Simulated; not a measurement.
Runs of the program on TiSi. Symmetry: Amm2, No. 38, orthorhombic system. The conventional cell has a = 3.799 Å, b = 3.613 Å, c = 4.279 Å, α = 90.00°, β = 90.00°, γ = 90.00°. Ti (site symmetry mm2) has 8 Si at 2.62 to 2.90 Å and 4 Ti at 2.80 Å as nearest neighbours. Around Si (site symmetry mm2) lie 8 Ti at 2.62 to 2.90 Å and 4 Si at 2.80 Å. The cell comes from a database or a generator and needn't be the stable form of this composition.

```csv
level,share of exact exchange,gap on the mesh (eV),pressure (GPa),largest force (eV/Å)
r2SCAN0 form with a typed share of exact exchange,0.1,none,(a),0.04
r2SCAN0 form with a typed share of exact exchange,0,none,-1.9,0.04
r2SCAN0,0.25,none,(b),0.04
r2SCAN0 form with a typed share of exact exchange,0.15,none,-3.1,0.04
r2SCAN0 form with a typed share of exact exchange,0.5,-,-5.3,0.03
r2SCAN0 form with a typed share of exact exchange,0.35,-,-4.4,0.03
```

Alike in all rows: task single point; potentials or basis built-in PAW; no spin polarisation; cell as given; k mesh 4 × 6 × 6; cutoff (eV) 500; smearing fermi-dirac 0.05 eV; the mesh is coarse, so values aren't converged.

Q: Fill in the values left out.

A: (a) -2.6; (b) -3.7.

Caveats: all runs use coarse meshes; the PAW data sets come from PBE, with cores solved anew for the run's functional, which leaves a small shift of forces and pressure; the thresholds are loose for stress (some runs).

A gap of «none» marks a metal or a gap under the smearing width.

Run times: 6 timed runs behind this (inputs of 2 atoms) needed 0.91 to 20 s of wall time each (median 16 s), on 2 threads of AMD EPYC 9R45 (Zen 5). Among them: r2SCAN0 single point, 17 s. Launch command: `dft run input.yaml --threads 2 --pin off --max-ram 5632MiB --backend cpu --events-out ev --progress --plain --runs-dir out`. The hosts were shared, so the times are rough. The program was a development build.
